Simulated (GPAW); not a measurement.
MnAu:

```
Au Mn
1.0
     3.20776    0.00000    0.00000
     0.00000    3.20776    0.00000
     0.00000    0.00000    3.20776
Au Mn
1 1
Direct
  0.00000 0.00000 0.00000
  0.50000 0.50000 0.50000
```

The cell comes from a database or a generator and needn't be the stable form of this composition.

```yaml
Program: GPAW 26.7.0
Task: relaxation of cell and atoms
Functional: PBEsol
Potentials_or_basis: PAW data sets generated in the run's folder for this functional
Cutoff: 600 eV
Basis: pw
k_mesh: 8 × 8 × 8
Occupations: fermi-dirac, width 0.05 eV
Spin: collinear spin, ferromagnetic start
Starting_moments: "[0.0, 4.0] μB"
```

At the start: pressure -5.2 GPa; volume 16.50 Å³/atom.

**Question.** How do energy, volume and symmetry change on relaxing?

**Answer.** Over 4 steps the energy falls by 12.2 meV/atom and the volume is 15.81 Å³/atom (-4.2 %); space group Pm-3m (No. 221, to 0.05 Å); moment 3.92 μB per cell.

Step by step:
```tsv
step	energy change (eV)	largest force (eV/Å)	pressure (GPa)	volume (Å³)
1	0.0000	0.0000	-5.16	33.01
2	-0.0108	0.0000	-3.95	32.63
3	-0.0242	0.0000	0.47	31.50
4	-0.0243	0.0000	-0.03	31.61
```

Final structure:
```xyz
2
Lattice="3.1619 0.0000 0.0000 0.0000 3.1619 0.0000 0.0000 0.0000 3.1619" Properties=species:S:1:pos:R:3 pbc="T T T"
Au    0.0000    0.0000    0.0000
Mn    1.5809    1.5809    1.5809
```

Caveat: with these Cu and Au data sets, volumes or pressures lay over 1.5 % or 2 GPa off other programs in two to four cells of ten; each step starts from the last one's moments, so a moment once lost doesn't come back; the real-space grid changes only in steps as the cell moves.

Timing: the PBEsol cell relaxation behind this (2 atoms in its input) needed 2.1 min (wall time) on one thread of Arm Neoverse V2. The host was shared, so the time is rough.
